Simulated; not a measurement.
# AlP, space group P6_3mc: a convergence test of the k-point mesh

With the program through its Python package.

Interactive session:
```pycon
>>> import warnings
>>> import dft as az
>>> from pymatgen.core import Lattice, Structure
>>> from pymatgen.io.ase import AseAtomsAdaptor
>>> warnings.simplefilter('ignore', az.DeckWarning)
>>> pmg_structure = Structure(
...     Lattice([[3.863483, 0.0, 0.0], [-1.931741, 3.345874, 0.0], [0.0, 0.0, 6.341443]]),
...     ['Al', 'Al', 'P', 'P'],
...     [
...         [1 / 3, 2 / 3, 6.9e-05],
...         [2 / 3, 1 / 3, 0.500069],
...         [1 / 3, 2 / 3, 0.374931],
...         [2 / 3, 1 / 3, 0.874931],
...     ],
... )
>>> cell = az.Crystal.from_ase(AseAtomsAdaptor.get_atoms(pmg_structure))
>>> [site.symbol for site in cell.resolved().sites]
['Al', 'Al', 'P', 'P']
>>> setup = cell.calculation()
>>> setup = setup.mixing('broyden', ndim=8, beta=0.4)
>>> setup = setup.eigensolver('davidson', full_accuracy=True)
>>> setup = setup.accuracy('medium')
>>> setup = setup.functional(az.Functional.LDA).occupations(az.OccupationsMethod.COLD)
>>> setup = setup.scf(max_iterations=80).stress()
>>> rows = []
>>> for value in [(2, 2, 1), (3, 3, 2), (4, 4, 2), (5, 5, 3), (7, 7, 4), (8, 8, 5)]:
...     report = setup.kpoints(*value).run().report
...     rows.append((value, report['free_energy_ev'] / len(report['lattice']['sites']), report['n_iterations'], sum(report['stress_gpa'][i][i] for i in range(3)) / 3, report['n_kpoints']))
...
>>> print('        mesh   F/atom (eV)    iterations       P (GPa)      k-points')
        mesh   F/atom (eV)    iterations       P (GPa)      k-points
>>> for row in rows:
...     print(f'{str(row[0]):>12s}  {row[1]:12.5f}  {row[2]:12d}  {row[3]:12.3f}  {row[4]:12d}')
...
   (2, 2, 1)    -619.64828             6        -0.495             2
   (3, 3, 2)    -619.91502             5        -1.160             6
   (4, 4, 2)    -619.99003             5        -1.666             8
   (5, 5, 3)    -620.00580             5        -1.785            10
   (7, 7, 4)    -620.01440             5        -1.859            24
   (8, 8, 5)    -620.01484             5        -1.861            30
>>> # the last row is the reference
>>> for row in rows[:-1]:
...     shift = 1000 * (row[1] - rows[-1][1])
...     print(f'{row[0]}: {shift:+.2f} meV/atom' + ('  (within 5 meV)' if abs(shift) < 5 else ''))
...
(2, 2, 1): +366.56 meV/atom
(3, 3, 2): +99.82 meV/atom
(4, 4, 2): +24.81 meV/atom
(5, 5, 3): +9.04 meV/atom
(7, 7, 4): +0.44 meV/atom  (within 5 meV)
```

From 7×7×4 on it stays within 5 meV an atom of the value at 8×8×5; the first row (2×2×1) is off by 366.6 meV and the last but one by 0.44 meV. The pressure moves from -0.49 to -1.86 GPa.

Notes:
- Pressure is positive in compression.
- This cell is a computed structure, which may not be the phase found in nature.
- Shifts are counted from the finest mesh, which is itself no proven limit.
- Finished in 14 s on 1 thread of Intel(R) Xeon(R) Processor @ 2.30GHz, on a shared host, peak memory 0.55 GiB.
